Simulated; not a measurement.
# AlCu (Pm-3m): further runs

One crystal, AlCu, is run at these levels: PBEsol, LDA; tasks: band structure, single point, equation of state.

Program: an electronic-structure code. These are calculated values, not measurements. Logs are shortened: lines on timing, memory, paths and dates and some standing lists are left out, and cuts for length are marked.

### 1 The structure

The structure is cubic, space group Pm-3m (No. 221). The conventional cell has a = 2.998 Å, b = 2.998 Å, c = 2.998 Å, α = 90.00°, β = 90.00°, γ = 90.00°. Around Cu (site symmetry m-3m) lie 8 Al at 2.60 Å. Around Al (site symmetry m-3m) lie 8 Cu at 2.60 Å.

The cell comes from a database or a generator and needn't be the stable form of this composition.

### 2 Band structure, PBEsol

Contents of input.yaml:

```yaml
crystal:
  lattice:
    - [2.997509, 0.0, 0.0]
    - [0.0, 2.997509, 0.0]
    - [0.0, 0.0, 2.997509]
  atoms:
    - { symbol: Cu, position: [0.5, 0.5, 0.5] }
    - { symbol: Al, position: [0.0, 0.0, 0.0] }
kpoints:
  mp_grid: { grid: [9, 9, 9] }
  band_path:
    path:
      - [0.0, 0.0, 0.0]
      - [0.0, 0.5, 0.0]
      - [0.5, 0.5, 0.0]
      - [0.0, 0.0, 0.0]
      - [0.5, 0.5, 0.5]
      - [0.0, 0.5, 0.0]
    npoints: 10
scf:
  occupations: { method: fermi_dirac, width: 0.05 }
hamiltonian:
  xc: pbesol
  pseudopotentials: { kind: all_electron, lapw: { basis_error: 0.001 } }
output:
  forces: true
  stress: true
  eigenvalues: true
```

Potentials or basis: all-electron LAPW, scalar-relativistic.

Command:

```
dft run input.yaml --threads 1 --pin off --max-ram 3072MiB --backend cpu --events-out ev --progress --plain --runs-dir out
```

Standard output:

```text
Warning: RAYON_NUM_THREADS=1 ignored (pool sized by the plan → 1); use --threads N
LAPW: plane waves up to 7.814 Å⁻¹, error target 1.0e-3 eV per atom; small_component_spin mean_spin; Al in spheres of 1.184 Å, 11 of its electrons in bands, Dirac shells []; Cu in spheres of 1.412 Å, 19 of its electrons in bands, Dirac shells [] (how accurate: hamiltonian.pseudopotentials.lapw.basis_error, Limitations)
Engine: dft, x86_64-unknown-linux-gnu
Pseudopotentials: kind: all_electron
Pseudopotential: Cu, LAPW, valence charge 19, lapw/all_electron/scalar/gaussian/Cu, Koelling and Harmon's equation, gaussian nucleus
Pseudopotential: Al, LAPW, valence charge 11, lapw/all_electron/scalar/gaussian/Al, Koelling and Harmon's equation, gaussian nucleus
Functional definition: PBEsol
  exchange = pbesol_x
  correlation = pbesol_c
Crystal: 2 atoms, lattice volume = 26.933 Å³
Basis set: ecut = 232.6578633491182 eV, 203 PW (Γ), exchange–correlation at level 2
Bands: 19, of which v1, the nominal top of the filled ones, is band 15 counted from 1 (14 counted from 0)
Symmetry: 48 space group operations
Space group: Pm-3m (ITA 221), of the structure as read, at distance tolerance 3.0e-5 Å
k-points: 35 of 729
Non-local potential: Cu, projectors of the file, none
Non-local potential: Al, projectors of the file, none
Initial density: superposition of atomic densities (chi_scale 0.1, normalization cell, long waves kept (reshape's long-wave potential 0.00 eV rms))
Initial wavefunctions: plane waves of lowest kinetic energy (no species holds an atomic orbital)
Functional: x = pbesol(κ = 0.804, μ = 0.12345679012345678), c = pbesol(β = 0.046)
iter 1 solved again at ethr=2.03e-3 eV; its pass at ethr=1.00e-1 eV (dr2=6.08e-1 eV) is discarded
SCF iter   1: F=—  HF=-51594.753526 eV  |F-HF|=—  |Δ(HF+E_count)|=         —  Δρ=4.71e-2  dr2=6.10e-1  ethr=2.03e-3  ⟨swp⟩=2.1  Hψ=4660  notcnv=0
preconditioner: auto → none  [metal: Δε(μ)=0.045 eV  Ē_g=8.398 eV  σ=0.050 eV  W_gap=0.22  n_scr=6 (ndim 8)  ℏωp=26.8 eV  f_vac=0.000  D(μ)=0.91/eV (n_scr^D=6)  sad-step TF]
SCF iter   2: F=—  HF=-51600.471347 eV  |F-HF|=—  |Δ(HF+E_count)|=    5.72e0  Δρ=4.66e-2  dr2=8.73e-1  ethr=2.03e-3  ⟨swp⟩=3.0  Hψ=2338  notcnv=0
SCF iter   3: F=—  HF=-51594.209974 eV  |F-HF|=—  |Δ(HF+E_count)|=    6.26e0  Δρ=2.79e-2  dr2=3.35e-1  ethr=2.03e-3  ⟨swp⟩=2.5  Hψ=1989  notcnv=0
iter 4 solved again at ethr=5.12e-5 eV; its pass at ethr=1.12e-3 eV (dr2=1.54e-2 eV) is discarded
SCF iter   4: F=—  HF=-51592.834090 eV  |F-HF|=—  |Δ(HF+E_count)|=    1.38e0  Δρ=8.32e-3  dr2=1.53e-2  ethr=5.12e-5  ⟨swp⟩=2.0  Hψ=3427  notcnv=0  defer=1
SCF iter   5: F=—  HF=-51592.766577 eV  |F-HF|=—  |Δ(HF+E_count)|=         —  Δρ=2.11e-3  dr2=1.49e-3  ethr=5.11e-5  ⟨swp⟩=2.1  Hψ=1834  notcnv=0
the basis was enlarged: its passes take 106.8 KiB over the memory plan, 1 of 1 planned eigensolver slots
SCF iter   6: F=—  HF=-51592.764291 eV  |F-HF|=—  |Δ(HF+E_count)|=   2.29e-3  Δρ=1.09e-3  dr2=4.45e-4  ethr=4.98e-6  ⟨swp⟩=2.0  Hψ=1823  notcnv=0
SCF iter   7: F=—  HF=-51592.763389 eV  |F-HF|=—  |Δ(HF+E_count)|=   9.02e-4  Δρ=1.68e-4  dr2=1.09e-5  ethr=1.48e-6  ⟨swp⟩=2.0  Hψ=1823  notcnv=0
SCF iter   8: F=—  HF=-51592.763367 eV  |F-HF|=—  |Δ(HF+E_count)|=   2.19e-5  Δρ=2.17e-5  dr2=1.71e-7  ethr=3.63e-8  ⟨swp⟩=2.1  Hψ=1825  notcnv=0
SCF iter   9: F=—  HF=-51592.763367 eV  |F-HF|=—  |Δ(HF+E_count)|=   3.64e-7  Δρ=7.03e-6  dr2=1.96e-8  ethr=5.71e-10  ⟨swp⟩=2.4  Hψ=1843  notcnv=0
SCF iter  10: F=-51592.763367 eV  HF=-51592.763367 eV  |F-HF|=1.04e-9  |Δ(HF+E_count)|=   3.52e-8  Δρ=4.48e-7  dr2=6.97e-11  ethr=6.52e-11  ⟨swp⟩=2.1  Hψ=1827  notcnv=0
SCF 1 converged in 10 iterations: F = -51592.763367 eV  dr2 = 6.97e-11
NSCF: frozen V_eff on 51 k-points
SCF converged after 10 iterations
Free energy (F): -51592.763367 eV
Harris-Foulkes:  -51592.763367 eV  (|F-HF|=1.04e-9)
Internal energy: -51592.756052 eV  (E = F + TS)
E sigma→0 (E₀):  -51592.759709 eV
Entropy (-TS):   -0.007315 eV (-3.657 meV/atom)
Fermi energy:    13.949697 eV
--- Per-component energies (eV) ---
  E_band       = -895.851750
  E_kinetic    = 52370.821720
  E_xc         = -2297.287818
  E_electrostatic = -101666.289954  (all electrons and nuclei)
  E_smearing   = -0.007315  (= −TS)
  E_closure    = 0.000000  (closes the sum)
  E_atoms      = -51584.048694  (free atoms, spherical and without spin; not in F)
  Σ components = -51592.763367   (vs F -51592.763367, Δ=0.00e0)
  Basis errors (estimates in eV, not in F): energy 2.6e-4 per atom: plane waves 2.3e-4 (1.2e-4 summed), levels above the bands 5.6e-34, relativity 2.5e-9, radial functions 3.4e-5, core shells 1.8e-11; eigenvalues (radial functions only) 1.6e-6; not estimated: angular momenta, meshes, grids; target (lapw.basis_error) 1.0e-3; muffin-tin radii Al 1.184 Å, Cu 1.412 Å
--- Forces (eV/Å), atoms counted from 1 ---
  atom   1  Cu     0.00000000    -0.00000000     0.00000000
  atom   2  Al    -0.00000000     0.00000000     0.00000000
  max |Σ_I F_I| component: 2.96e-31 eV/Å
--- Stress (GPa, compression-positive) ---
       -4.680635       0.000000       0.000000
        0.000000      -4.680635       0.000000
        0.000000       0.000000      -4.680635
  P = ⅓ Tr σ = -4.6806 GPa (-46.806 kbar)
--- Band table (eV; the first three rows and the last of 35) ---
  k-point 0: bands = ["-99.6332", "-89.5520", "-57.1487", "-57.1487", "-57.1487", "-51.2284", "-51.2284", "-51.2284", "2.5309", "9.1638", "9.1638", "10.1883", "10.1883", "10.1883", "17.8364", "17.8364", "17.8364", "20.3668", "20.3668"]
  k-point 1: bands = ["-99.6331", "-89.5520", "-57.1496", "-57.1486", "-57.1486", "-51.2292", "-51.2284", "-51.2284", "2.7396", "9.1696", "9.1944", "10.1313", "10.1313", "10.1945", "15.9397", "18.0881", "18.0881", "20.4393", "21.8044"]
  k-point 2: bands = ["-99.6330", "-89.5518", "-57.1519", "-57.1484", "-57.1484", "-51.2312", "-51.2283", "-51.2283", "3.3596", "9.1024", "9.2730", "9.9942", "9.9942", "10.2103", "13.4579", "18.8116", "18.8116", "20.6485", "22.9431"]
  k-point 34: bands = ["-99.6320", "-89.5507", "-57.1550", "-57.1550", "-57.1550", "-51.2338", "-51.2338", "-51.2338", "8.5170", "8.6659", "8.6659", "10.5222", "10.5222", "13.2251", "14.5235", "14.5235", "15.6298", "16.7745", "16.7745"]
```

It took 11 s on 1 thread of Intel Xeon at 2.70GHz, shared host; peak memory 0.3 GiB.

Results:

```yaml
Free_energy: -51592.7634 eV
Pressure: -4.7 GPa
Band_gap_along_the_path: none (metal or under the smearing width)
```

Levels at the corners of the path, in eV from the Fermi level:
```tsv
point	band 13	band 14	band 15	band 16	band 17	band 18
Γ	-3.76	-3.76	3.89	3.89	3.89	6.42
X	-4.20	-3.71	-3.02	7.30	8.11	8.11
M	-3.64	-3.64	-3.38	-0.78	-0.02	10.18
Γ	-3.76	-3.76	3.89	3.89	3.89	6.42
R	-3.36	0.80	0.80	0.80	1.89	2.30
X	-4.20	-3.71	-3.02	7.30	8.11	8.11
```

### 3 Single point, LDA, 12.66 Å³/atom (volume scaled by 0.94)

Contents of input.yaml:

```yaml
crystal:
  lattice:
    - [2.9363181771, 0.0, 0.0]
    - [0.0, 2.9363181771, 0.0]
    - [0.0, 0.0, 2.9363181771]
  atoms:
    - { symbol: Cu, position: [0.5, 0.5, 0.5] }
    - { symbol: Al, position: [0.0, 0.0, 0.0] }
kpoints:
  mp_grid: { grid: [9, 9, 9] }
scf:
  occupations: { method: fermi_dirac, width: 0.05 }
hamiltonian:
  xc: lda
  pseudopotentials: { kind: all_electron, lapw: { basis_error: 0.001 } }
output:
  forces: true
  stress: true
  eigenvalues: true
```

Potentials or basis: all-electron LAPW, scalar-relativistic.

Command:

```
dft run input.yaml --threads 1 --pin off --max-ram 3072MiB --backend cpu --events-out ev --progress --plain --runs-dir out
```

Run time: 6.8 s. Hardware: 1 thread of Intel Xeon at 2.70GHz, shared host; peak memory 0.29 GiB.

The run converged. Its results:

```
Free energy            : -51548.2162 eV
Pressure               : -1.6 GPa
Band gap on the k mesh : none (metal or under the smearing width)
```

### 4 Single point, LDA, 12.93 Å³/atom (volume scaled by 0.96)

input.yaml: that of step 3 with these lines changed.

```diff
@@ -2,5 +2,5 @@
   lattice:
-    - [2.9363181771, 0.0, 0.0]
-    - [0.0, 2.9363181771, 0.0]
-    - [0.0, 0.0, 2.9363181771]
+    - [2.9569971555, 0.0, 0.0]
+    - [0.0, 2.9569971555, 0.0]
+    - [0.0, 0.0, 2.9569971555]
   atoms:
```

Command:

```
dft run input.yaml --threads 1 --pin off --max-ram 3072MiB --backend cpu --events-out ev --progress --plain --runs-dir out
```

Run time: 12 s. Hardware: 1 thread of Intel Xeon at 2.70GHz, shared host; peak memory 0.29 GiB.

The run converged. Its results:

```
Free energy            : -51548.2063 eV
Pressure               : -4.2 GPa
Band gap on the k mesh : none (metal or under the smearing width)
```

### 5 Single point, LDA, 13.20 Å³/atom (volume scaled by 0.98)

input.yaml: that of step 4 with these lines changed.

```diff
@@ -2,5 +2,5 @@
   lattice:
-    - [2.9569971555, 0.0, 0.0]
-    - [0.0, 2.9569971555, 0.0]
-    - [0.0, 0.0, 2.9569971555]
+    - [2.9773908838, 0.0, 0.0]
+    - [0.0, 2.9773908838, 0.0]
+    - [0.0, 0.0, 2.9773908838]
   atoms:
```

Command:

```
dft run input.yaml --threads 1 --pin off --max-ram 3072MiB --backend cpu --events-out ev --progress --plain --runs-dir out
```

Wall time 8.2 s (1 thread of Intel Xeon at 2.70GHz, shared host); peak memory 0.29 GiB.

It converged, with:

```
Free energy            : -51548.1883 eV
Pressure               : -6.5 GPa
Band gap on the k mesh : none (metal or under the smearing width)
```

### 6 Single point, LDA, 13.47 Å³/atom

input.yaml: that of step 5 with these lines changed.

```diff
@@ -2,5 +2,5 @@
   lattice:
-    - [2.9773908838, 0.0, 0.0]
-    - [0.0, 2.9773908838, 0.0]
-    - [0.0, 0.0, 2.9773908838]
+    - [2.997509, 0.0, 0.0]
+    - [0.0, 2.997509, 0.0]
+    - [0.0, 0.0, 2.997509]
   atoms:
```

Potentials or basis: all-electron LAPW, scalar-relativistic.

Command:

```
dft run input.yaml --threads 1 --pin off --max-ram 3072MiB --backend cpu --events-out ev --progress --plain --runs-dir out
```

Wall time 10 s (1 thread of Intel Xeon at 2.70GHz, shared host); peak memory 0.29 GiB.

It converged, with:

| Item | Value |
| --- | --- |
| Free energy | -51548.1630 eV |
| Pressure | -8.5 GPa |
| Band gap on the k mesh | none (metal or under the smearing width) |

### 7 Single point, LDA, 13.74 Å³/atom (volume scaled by 1.02)

input.yaml: that of step 6 with these lines changed.

```diff
@@ -2,5 +2,5 @@
   lattice:
-    - [2.997509, 0.0, 0.0]
-    - [0.0, 2.997509, 0.0]
-    - [0.0, 0.0, 2.997509]
+    - [3.0173606315, 0.0, 0.0]
+    - [0.0, 3.0173606315, 0.0]
+    - [0.0, 0.0, 3.0173606315]
   atoms:
```

Command:

```
dft run input.yaml --threads 1 --pin off --max-ram 3072MiB --backend cpu --events-out ev --progress --plain --runs-dir out
```

It took 8.7 s on 1 thread of Intel Xeon at 2.70GHz, shared host; peak memory 0.29 GiB.

The run converged. Its results:

- Free energy: -51548.1315 eV
- Pressure: -10.3 GPa
- Band gap on the k mesh: none (metal or under the smearing width)

### 8 Single point, LDA, 14.01 Å³/atom (volume scaled by 1.04)

input.yaml: that of step 7 with these lines changed.

```diff
@@ -2,5 +2,5 @@
   lattice:
-    - [3.0173606315, 0.0, 0.0]
-    - [0.0, 3.0173606315, 0.0]
-    - [0.0, 0.0, 3.0173606315]
+    - [3.0369544314, 0.0, 0.0]
+    - [0.0, 3.0369544314, 0.0]
+    - [0.0, 0.0, 3.0369544314]
   atoms:
```

Command:

```
dft run input.yaml --threads 1 --pin off --max-ram 3072MiB --backend cpu --events-out ev --progress --plain --runs-dir out
```

It took 7.8 s on 1 thread of Intel Xeon at 2.70GHz, shared host; peak memory 0.29 GiB.

It converged, with:

```
Free energy            : -51548.0943 eV
Pressure               : -11.8 GPa
Band gap on the k mesh : none (metal or under the smearing width)
```

### 9 Single point, LDA, 14.27 Å³/atom (volume scaled by 1.06)

input.yaml: that of step 8 with these lines changed.

```diff
@@ -2,5 +2,5 @@
   lattice:
-    - [3.0369544314, 0.0, 0.0]
-    - [0.0, 3.0369544314, 0.0]
-    - [0.0, 0.0, 3.0369544314]
+    - [3.0562986117, 0.0, 0.0]
+    - [0.0, 3.0562986117, 0.0]
+    - [0.0, 0.0, 3.0562986117]
   atoms:
```

Potentials or basis: all-electron LAPW, scalar-relativistic.

Command:

```
dft run input.yaml --threads 1 --pin off --max-ram 3072MiB --backend cpu --events-out ev --progress --plain --runs-dir out
```

Run time: 7.2 s. Hardware: 1 thread of Intel Xeon at 2.70GHz, shared host; peak memory 0.29 GiB.

It converged, with:

```
Free energy            : -51548.0522 eV
Pressure               : -13.2 GPa
Band gap on the k mesh : none (metal or under the smearing width)
```

### 10 Equation of state, LDA

Potentials or basis: all-electron LAPW, scalar-relativistic.

No new run: the results of the series are fitted here.

Results:

```
Equilibrium volume : 12.51 Å³/atom (rough: see the caveat)
Bulk modulus       : 137 GPa (rough)
```

Energy against volume, from the lowest point:
```
volume (Å³/atom)  energy (meV/atom)
          12.658               0.00
          12.928               4.93
          13.197              13.95
          13.466              26.56
          13.736              42.34
          14.005              60.93
          14.274              81.97
```

Caveat: the minimum lies near or beyond the end of the volumes run.
